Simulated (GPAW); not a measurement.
MgBr2 and the effect of the functional

```xyz
3
Lattice="3.8100 0.0000 0.0000 -1.9050 3.2996 0.0000 0.0000 0.0000 6.2600" Properties=species:S:1:pos:R:3 pbc="T T T"
Br    1.9050    1.0999    4.6950
Br    0.0000    2.1997    1.5650
Mg    0.0000    0.0000    0.0000
```

Kept alike: task band structure; k mesh 7 × 7 × 4; occupations fermi-dirac, width 0.05 eV; no spin polarisation. Program: GPAW, potentials by row: the program's PAW data sets (release 1.2.1) made for this functional (LDA); PAW data sets generated for this functional (PBEsol); GPAW PAW data sets (gpaw-data 1.2.1) (r2SCAN), cutoff 800 eV. The mesh is that of the run's cell of 3 atoms. No spin-orbit coupling.

| run | band gap (eV) | pressure (GPa) |
| --- | --- | --- |
| A | 3.941 | -2.60 |
| B | 5.124 | -0.22 |
| C | 4.130 | -0.90 |

Pressure is positive in compression; the values hold the error of the finite cutoff, so their zero can differ a little from the energy's minimum. Spin-orbit coupling, left out here, moves the band edges of heavy atoms and can close or invert small gaps. Gaps are the smaller of the mesh's and the band path's.

Problem. The runs differ in the functional (and the potentials named above) alone: LDA; PBEsol; r2SCAN. Which run is which?

Solution. Run A is LDA; run B is r2SCAN; run C is PBEsol. The band gap runs from 3.941 (LDA) to 5.124 eV (r2SCAN). The pressure runs from -2.60 (LDA) to -0.22 GPa (r2SCAN).

Wall times with 3 atoms in the input: PBEsol band structure, 53 s on one thread of Intel Xeon 6975P-C (Granite Rapids); LDA band structure, 54 s on one thread of Intel Xeon 6975P-C (Granite Rapids); r2SCAN band structure, 5.8 min on one thread of Arm Neoverse V2. This isn't a like-for-like benchmark. The hosts were shared with other jobs, which can slow a run.
